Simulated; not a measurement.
The system is BW.

```
W B
1.0
     1.58091   -4.24112    0.00000
     1.58091    4.24112    0.00000
     0.00000    0.00000    3.09513
W B
2 2
Cartesian
  1.5809 3.0145 0.7738
  1.5809 -3.0145 2.3213
  1.5809 0.5176 0.7738
  1.5809 -0.5176 2.3213
```

The cell comes from a database or a generator and needn't be the stable form of this composition.

Base run:

```yaml
Program: an electronic-structure code
Functional: LDA
Potentials_or_basis: built-in PAW
Cutoff: 420 eV
Density_cutoff: 1680 eV
k_mesh: 7 × 7 × 7
Occupations: fermi-dirac, width 0.05 eV
Spin: spin-orbit coupling, no magnetisation
```

Its results: band gap on the k mesh none (metal or under the smearing width); pressure -10.3 GPa; largest force 0.049 eV/Å.

The run is repeated on the same cell with these changes: functional from LDA to r2SCAN; cutoff from 420 eV to 500 eV; density cutoff from 1680 eV to 2000 eV. What comes out?

Band gap on the k mesh none (metal or under the smearing width); pressure -1.5 GPa; largest force 0.054 eV/Å.

Caveats: the PAW data sets come from PBE, with cores solved anew for the run's functional, which leaves a small shift of forces and pressure.

Not every run made on this cell is shown here.

Wall times with 4 atoms in the input: LDA band structure with spin-orbit coupling, 55 s; r2SCAN band structure with spin-orbit coupling, 99 s. They ran on one thread of Intel Xeon at 2.3 GHz. This isn't a like-for-like benchmark. The hosts were shared, so the times are rough. The program was a development build.
